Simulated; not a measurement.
# Varying the input for Sc3InB

All trials start from this input:

```yaml
crystal:
  lattice:
    - [4.56, 0.0, 0.0]
    - [0.0, 4.56, 0.0]
    - [0.0, 0.0, 4.56]
  atoms:
    - { symbol: Sc, position: [0.0, 0.5, 0.5] }
    - { symbol: Sc, position: [0.5, 0.0, 0.5] }
    - { symbol: Sc, position: [0.5, 0.5, 0.0] }
    - { symbol: In, position: [0.0, 0.0, 0.0] }
    - { symbol: B, position: [0.5, 0.5, 0.5] }
basis:
  ecutwfc: 420
kpoints:
  mp_grid: { grid: [4, 4, 4] }
hamiltonian:
  xc: pbe
scf:
  occupations: { method: gaussian, width: 0.1 }
output:
  forces: true
  stress: true
  eigenvalues: true
```

Command:

```bash
dft run input.yaml --threads 1 --pin off --max-ram 1331MiB --backend cpu --events-out ev --progress --plain --runs-dir out
```

The run converges in 7 SCF iterations on 10 irreducible k-points: pressure 7.73 GPa, no gap.

These settings were drawn at random to show what each does; none of the numbers is a converged property of the crystal. Each trial's input is given as a difference from the reference's; energies are extrapolated to zero smearing where there is one, and pressure is positive in compression.

**Question.** Trial 1:

```diff
 basis:
-  ecutwfc: 420
+  ecutwfc: 160
 hamiltonian:
-  xc: pbe
+  xc: lda
 scf:
-  occupations: { method: gaussian, width: 0.1 }
+  occupations: { method: fermi_dirac, width: "1000 K" }
+  eigensolver: { kind: davidson, full_accuracy: true }
+  max_iter: 59
```

What does the program give?

**Answer.** The run converges in 8 SCF iterations on 10 irreducible k-points: pressure 8.43 GPa (unreliable at so low a cutoff), no gap. It warns that the cutoff lies under the recommended one, 420 eV for these potentials.

Wall times with 5 atoms in the input: LDA single point, 6.3 s; PBE single point, 8 s. They ran on one thread (processor not recorded). The times give a sense of scale, and aren't a controlled comparison. The program was a development build.
